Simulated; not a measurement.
What DFT gives for GaCuTe2

```xyz
8
Lattice="0.0000 6.0480 0.0000 6.0480 0.0000 0.0000 3.0240 3.0240 -6.0087" Properties=species:S:1:pos:R:3 pbc="T T T"
Cu    0.0000    0.0000    0.0000
Cu    3.0240    6.0480   -3.0043
Te    4.5360    4.5360   -4.5065
Te    1.5120    4.5360   -1.5022
Te    7.5600    7.5600   -4.5065
Te    4.5360    1.5120   -1.5022
Ga    3.0240    3.0240    0.0000
Ga    6.0480    3.0240   -3.0043
```

Single point with PBE, no spin polarisation. Cutoff 420 eV, PAW datasets, 5×5×5 Γ-centred k mesh, fermi-dirac filling (width 0.1 eV).

Problem. Is it stable against the elements?

Solution. -0.26 eV an atom against the elements' usual phases (free molecules for gases, crystals otherwise, with no correction for O₂ or N₂), so it is bound against them; other compounds may still compete. Relaxing would lower it.

Problem. Describe some of the short contacts.

Solution. Cu–Te at 2.61 Å: least valence density 0.37 e/Å³ and ELF 0.33 there. Te–Ga at 2.61 Å: least valence density 0.43 e/Å³ and ELF 0.62 there. Both are smooth PAW fields, read partly inside the augmentation spheres.

Problem. What is the character of the valence top and the conduction bottom?

Solution. Within 0.7 eV of the edges, the states project mainly on Te p (58 %) and Cu d (34 %) below the gap and on Te p (32 %), Ga s (30 %) and Te s (14 %) above it.

Problem. How is the charge shared?

Solution. Bader charges in e: Ga +0.62, Cu +0.17, Te -0.39. In the mean Ga gives up most and Te takes most.

Problem. What is the band gap?

Solution. The gap is 0.44 eV, direct at the points sampled.

Problem. Where is the largest force?

Solution. The largest is on Te4 (and as large on other atoms): 0.65 eV/Å, components (0.00, 0.65, 0.00). It makes 55° with the line to a nearest neighbour, Cu1 at 2.61 Å.

Problem. What does the stress say?

Solution. The pressure is 1.7 GPa (compression positive), so with the atoms held at these fractions the cell would first expand.

Origin: a database entry at a rescaled volume. Caveats: no spin-orbit coupling, which can shift this gap by tenths of an eV.

The run behind this (8 atoms in its input) took 3.3 min of wall time on one thread (processor not recorded). The program was a development build.
